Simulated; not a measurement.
Theory: DFT PBE, scalar-relativistic, plane waves, PAW. Settings: cutoff 420 eV, Γ-centred meshes spaced at most about 0.3 Å⁻¹, and about 0.25 Å⁻¹ or finer for metals (2π included), Gaussian smearing. No spin polarisation.

These are static total energies at zero pressure.

Task: Which of these relaxed structures of LaZn5 is the lowest in energy?
A.

```
CELL_PARAMETERS angstrom
4.33035 0.00000 0.00000
-2.16518 3.75020 0.00000
0.00000 0.00000 7.12106
ATOMIC_POSITIONS crystal
La 0.00000 0.00000 0.00000
Zn 0.33333 0.66667 0.69713
Zn 0.66667 0.33333 0.69713
Zn 0.33333 0.66667 0.30286
Zn 0.66667 0.33333 0.30286
Zn 0.00000 0.00000 0.50000
```

B.

```
CELL_PARAMETERS angstrom
4.96625 0.00000 0.00000
-2.48312 4.30090 0.00000
0.00000 0.00000 5.85666
ATOMIC_POSITIONS crystal
La 0.00000 0.00000 0.50000
Zn 0.66667 0.33333 0.76047
Zn 0.66667 0.33333 0.23953
Zn 0.16862 0.83138 0.00000
Zn 0.16862 0.33725 0.00000
Zn 0.66275 0.83138 0.00000
```

C.

```
CELL_PARAMETERS angstrom
5.47403 0.00000 0.00000
-2.73702 4.74065 0.00000
0.00000 0.00000 4.26395
ATOMIC_POSITIONS crystal
La 0.00000 0.00000 0.00000
Zn 0.33333 0.66667 0.00000
Zn 0.66667 0.33333 0.00000
Zn 0.50000 0.00000 0.50000
Zn 0.50000 0.50000 0.50000
Zn 0.00000 0.50000 0.50000
```

Result: C. The next of these, A, lies 58 meV/atom higher. Forms: C CaCu5 type, P6/mmm; A P6/mmm; B P-6m2. Counting all near atoms (those within 1.25 times the shortest distance at each site; a plus sign parts nearer from farther groups; a slash parts the counts of unlike sites): C has La 18, Zn 8/6+6; A has La 14, Zn 3+4/12+2; B has La 12, Zn 4+4/11. Origin: A and B, invented; C, reached from a measured cell (COD), among other starts.

Cells relaxed within their symmetry can be saddle points. Some structure types and database cells were kept out of the candidates from the start, so a known form may be missing.
